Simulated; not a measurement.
FePt3 (Isoferroplatinum):

```
Pt Fe
1.0
     3.86400    0.00000    0.00000
     0.00000    3.86400    0.00000
     0.00000    0.00000    3.86400
Pt Fe
3 1
Direct
  0.50000 0.50000 0.00000
  0.50000 0.00000 0.50000
  0.00000 0.50000 0.50000
  0.00000 0.00000 0.00000
```

| Quantity | Value |
| --- | --- |
| Program | unnamed code |
| Task | single point |
| Functional | PBE |
| Potentials or basis | built-in PAW |
| Cutoff | 420 eV (not typed: the program's choice for these potentials) |
| k mesh | 7 × 7 × 7 |
| Occupations | fermi-dirac, width 0.05 eV |
| Spin | collinear spin, ferromagnetic start |
| Starting moments | [0.0, 0.0, 0.0, 3.0] μB |

On this cell: pressure 9.4 GPa; largest force zero by symmetry; net moment 4.30 μB per cell; site moments Pt +0.37; Fe +3.24 μB; band gap on the k mesh none (metal or under the smearing width).

The same run follows on a disturbed copy (atoms moved at random, drawn with an rms of 0.05 Å):

```xyz
4
Lattice="3.8640 0.0000 0.0000 0.0000 3.8640 0.0000 0.0000 0.0000 3.8640" Properties=species:S:1:pos:R:3 pbc="T T T"
Pt    1.9116    1.9198   -0.0050
Pt    1.9683   -0.0039    1.9176
Pt    0.0158    1.9740    1.9231
Fe   -0.0345    0.0164   -0.0231
```

Task: What does the disturbed cell give?

Result: The energy (extrapolated to zero smearing) moves by +5.7 meV/atom; pressure 9.7 GPa; largest force 0.445 eV/Å; net moment 4.31 μB per cell; site moments Pt +0.38, +0.37; Fe +3.24 μB; band gap on the k mesh none (metal or under the smearing width).

Forces in eV/Å, atoms in the order of the input:
```
Pt   0.199  0.084 -0.113
Pt  -0.305  0.320  0.047
Pt  -0.132 -0.394  0.000
Fe   0.239 -0.010  0.066
```

Stress tensor (GPa, compression positive):
```
 9.83 -0.24  0.03
-0.24  9.57  0.00
 0.03  0.00  9.62
```

Of two timed runs behind this (PBE single point; inputs of 4 atoms), the shorter took 14 s of wall time and the longer 2.4 min, on one thread of Intel Xeon at 2.3 GHz. Launch command: `dft run input.yaml --threads 1 --pin off --max-ram 3584MiB --backend cpu --events-out ev --progress --plain --runs-dir out`. The hosts were shared, and the program was a development build.
